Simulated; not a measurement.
An ordered 4-atom cell of Sr2TeS on the rocksalt lattice (P4/mmm), relaxed with r2SCAN, was run in a PAW code under altered settings. All numbers are computed, without spin polarisation but where a row says otherwise.

```
CELL_PARAMETERS angstrom
4.53336 0.00000 0.00000
0.00000 4.53336 0.00000
0.00000 0.00000 6.41372
ATOMIC_POSITIONS crystal
S 0.00000 0.00000 0.00000
Sr 0.00000 0.00000 0.50000
Te 0.50000 0.50000 0.50000
Sr 0.50000 0.50000 0.00000
```

The base run's other keys:
```yaml
kpoints:
  mp_grid: { grid: [4, 4, 2] }
hamiltonian:
  xc: hse06
scf:
  occupations: { method: fixed }
  n_extra_bands: 5
```

It takes 13 iterations with 2541 plane waves at 420 eV and 12 k points, and leaves a mean stress of -0.01 GPa. The gap over this mesh is 2.764 eV. It ran on 4 threads of Arm Neoverse V1, with other jobs on the host.

Outcomes, with energy and stress as changes against the base:
```csv
setting,outcome,ΔF (meV/atom),Δ mean stress (GPa),gap on the mesh (eV),iterations,wall time
"PBE hybrid, exx coeff 0.2, unscreened",converged,–,+0.1,3.137,13,17 s
"PBE hybrid, exx coeff 0.5, omega 0.5 1/Å",converged,–,-0.1,2.689,16,21 s
hamiltonian.dispersion: rvv10,refused,–,–,–,–,0.01 s
magnetization.initial_magnetization: 2.0,refused,–,–,–,–,0.6 s
```
A dash marks a value that wasn't obtained or can't be compared. Stress is positive in compression. The base took 18 s. The base's mesh is coarse for a hybrid, so its own values aren't converged.

- PBE hybrid, exx coeff 0.2, unscreened. That is 20 % exact exchange, at all ranges, against HSE06's 25 % screened at 0.208 1/Å. The mean stress moves by +0.1 GPa and the gap on the mesh by +0.373 eV (to 3.137). Totals of different functionals aren't comparable.
- PBE hybrid, exx coeff 0.5, omega 0.5 1/Å. That is 50 % exact exchange, screened with ω = 0.5 1/Å, against HSE06's 25 % screened at 0.208 1/Å. The mean stress moves by -0.1 GPa and the gap on the mesh by -0.075 eV (to 2.689). Totals of different functionals aren't comparable.
- hamiltonian.dispersion: rvv10. It is rejected at once. Error: inconsistent input (hamiltonian.dispersion, hamiltonian.xc): `dispersion: rvv10` has no transferable b for PBE exchange — Sabatini et al. (2013) fitted b=6.3 to rPW86, and the PBE refits of Peng & Perdew (2017) are task-dependent (b=6.6 S22 / b=10.0 layered). Use `xc: {exchange: rpw86, correlation […]
- magnetization.initial_magnetization: 2.0. The program doesn't start. Error: inconsistent input (scf.occupations.method, magnetization): a σ = 0 step fill (method: fixed, or a smearing width below the step floor) with no hard lock on the total moment puts the same N_el/2 bands in each spin channel, which gives a total moment of zero, but the starting moments sum to +2.0000 μB […]

Spin-orbit coupling is left out, which matters wherever the heavy atoms make up the band edges.

The program warns that its thresholds are loose for a hybrid's stress.

The meshes of the hybrids are coarse, so their gaps aren't converged to the digits shown.
